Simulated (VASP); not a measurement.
Input of a VASP 6.6.1 run:

INCAR

```
SYSTEM = Li2FeS2
ALGO = Normal ; EDIFF = 1E-7
EDIFFG = -0.01 ; ENCUT = 900
GGA = PE ; IBRION = 2
ISIF = 3 ; ISMEAR = -1
ISPIN = 2 ; LASPH = .TRUE.
LCHARG = .FALSE. ; LMAXMIX = 4
LORBIT = 11 ; LREAL = .FALSE.
LWAVE = .FALSE. ; MAGMOM = 3 0 0 0 0
NELM = 150 ; NSW = 60
PREC = Accurate ; SIGMA = 0.05
```

File KPOINTS:

```
k-points
0
G
  6 6 4
  0 0 0
```

File POSCAR:

```
Li2FeS2
1.0
    3.8055859341      0.0000000000      0.0000000000
   -1.9027929670      3.2957340952      0.0000000000
    0.0000000000      0.0000000000      6.0849220000
Fe S Li
1 2 2
Direct
    0.0000000000      0.0000000000      0.0000000000
    0.6666666667      0.3333333333      0.2240730000
    0.3333333333      0.6666666667      0.7759270000
    0.6666666667      0.3333333333      0.6408380000
    0.3333333333      0.6666666667      0.3591620000
```

Potentials or basis: VASP PAW PBE potentials, release 64 (Fe, S, Li_sv).

Run with:

```console
$ cat potpaw_PBE.64/Fe/POTCAR potpaw_PBE.64/S/POTCAR potpaw_PBE.64/Li_sv/POTCAR > POTCAR
$ mpirun -np 1 vasp_std > vasp.out
```

(1) What does it give for the relaxed cell?

(2) What does it give for the site moments?

Answers

(1) a = 3.795 Å, b = 3.795 Å, c = 6.107 Å, α = 90.00°, β = 90.00°, γ = 120.00°.

(2) Fe +3.44; S +0.14; Li +0.01 μB.

Caveat: a cell with one magnetic atom can't hold antiferromagnetic order, which such compounds often take.

The PBE cell relaxation behind this (5 atoms in its input) needed 9.2 min (wall time) on one MPI rank of AMD EPYC 9R45 (Zen 5). The host was shared with other jobs, which can slow a run.
